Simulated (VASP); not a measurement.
# Equation of state: plain input against converged settings

Plain means here: the program's defaults. The error is the difference from a run with the tightest settings of the same material.

| Material | Functional | Tolerance | Equilibrium volume: error | Bulk modulus: error | Worst error over its tolerance |
|---|---|---|---|---|---|
| RuAl (Pm-3m) | PBEsol | equilibrium volume within 0.2 %; bulk modulus within 1 % | 0.42 % | 1.7 % | 2.1 |
| Ni (Fm-3m) | PBEsol | equilibrium volume within 0.2 %; bulk modulus within 1 % | 0.77 % | 0.43 % | 3.8 |
| Be (P6_3/mmc) | PBEsol | equilibrium volume within 0.05 %; bulk modulus within 0.4 % | 0.78 % | 0.72 % | 16 |
| P (Cmce) | vdW-DF-cx | equilibrium volume within 0.05 %; bulk modulus within 0.4 % | 0.52 % | 5.3 % | 13 |
| Ti₃Al (P-6m2) | revPBE | equilibrium volume within 1 %; bulk modulus within 5 % | 0.59 % | 1.5 % | 0.59 |
| CdTe (F-43m) | PBEsol | equilibrium volume within 1 %; bulk modulus within 5 % | 0.72 % | 2.8 % | 0.72 |
| AlCo (Pm-3m) | PBE | equilibrium volume within 1 %; bulk modulus within 5 % | 0.075 % | 0.76 % | 0.15 |
| SiC (F-43m) | PBE | equilibrium volume within 0.2 %; bulk modulus within 1 % | 0.098 % | 0.31 % | 0.49 |
| Y (P6_3/mmc) | PBE | equilibrium volume within 1 %; bulk modulus within 5 % | 0.2 % | 20 % | 4 |
| Pd (Fm-3m) | rSCAN | equilibrium volume within 0.2 %; bulk modulus within 1 % | 0.26 % | 3.9 % | 3.9 |

6 of the 10 plain inputs miss the tolerance; the largest miss is Be (P6_3/mmc), at 16 times it.

## A tuned input: Be (P6_3/mmc), equation of state

PBEsol; PAW potentials Be (PBE set).

INCAR:
```
SYSTEM = Be
GGA = PS
ISMEAR = 1
SIGMA = 0.4
LWAVE = .True.
LCHARG = .False.
ISIF = 2
NSW = 0
PREC = SingleN
LASPH = .True.
LREAL = .False.
ALGO = Normal
EDIFF = 0.001
NELM = 120
GGA_COMPAT = .False.
ENCUT = 440
```

KPOINTS:
```
Automatic mesh
0
Gamma
  15 15 8
  0 0 0
```

POSCAR.step1:
```
Be
1.0
    2.1899663599      0.0000000000      0.0000000000
   -1.0949831799      1.8965665011      0.0000000000
    0.0000000000      0.0000000000      3.4346814103
Be
2
Direct
    0.6666666667      0.3333333333      0.7500000000
    0.3333333333      0.6666666667      0.2500000000
```

POSCAR.step2:
```
Be
1.0
    2.2386481342      0.0000000000      0.0000000000
   -1.1193240671      1.9387261544      0.0000000000
    0.0000000000      0.0000000000      3.5110325309
Be
2
Direct
    0.6666666667      0.3333333333      0.7500000000
    0.3333333333      0.6666666667      0.2500000000
```

POSCAR.step3:
```
Be
1.0
    2.2853000000      0.0000000000      0.0000000000
   -1.1426500000      1.9791278553      0.0000000000
    0.0000000000      0.0000000000      3.5842000000
Be
2
Direct
    0.6666666667      0.3333333333      0.7500000000
    0.3333333333      0.6666666667      0.2500000000
```

POSCAR.step4:
```
Be
1.0
    2.3301211831      0.0000000000      0.0000000000
   -1.1650605915      2.0179441385      0.0000000000
    0.0000000000      0.0000000000      3.6544962781
Be
2
Direct
    0.6666666667      0.3333333333      0.7500000000
    0.3333333333      0.6666666667      0.2500000000
```

POSCAR.step5:
```
Be
1.0
    2.3732813542      0.0000000000      0.0000000000
   -1.1866406771      2.0553219431      0.0000000000
    0.0000000000      0.0000000000      3.7221874720
Be
2
Direct
    0.6666666667      0.3333333333      0.7500000000
    0.3333333333      0.6666666667      0.2500000000
```

Commands (each step's output is kept before the next begins):
```
cat potpaw_PBE.64/Be/POTCAR > POTCAR
cp POSCAR.step1 POSCAR
mpirun -np 1 vasp_std > vasp.out
cp POSCAR.step2 POSCAR
mpirun -np 1 vasp_std > vasp.out
cp POSCAR.step3 POSCAR
mpirun -np 1 vasp_std > vasp.out
cp POSCAR.step4 POSCAR
mpirun -np 1 vasp_std > vasp.out
cp POSCAR.step5 POSCAR
mpirun -np 1 vasp_std > vasp.out
```

Wall times: PBE relaxation (3 runs, 2 atoms), 9.2 to 17 min each on 1 to 4 MPI ranks; PBEsol relaxation (4 runs), 12 to 31 min each on 1 to 4 MPI ranks; revPBE relaxation (4 atoms), 17 min on 8 MPI ranks; rSCAN relaxation, 88 min on one MPI rank; vdW-DF-cx relaxation (4 atoms), 2.1 h on 4 MPI ranks. They ran on various Intel Xeon processors. This isn't a like-for-like benchmark. The hosts were shared with other jobs.
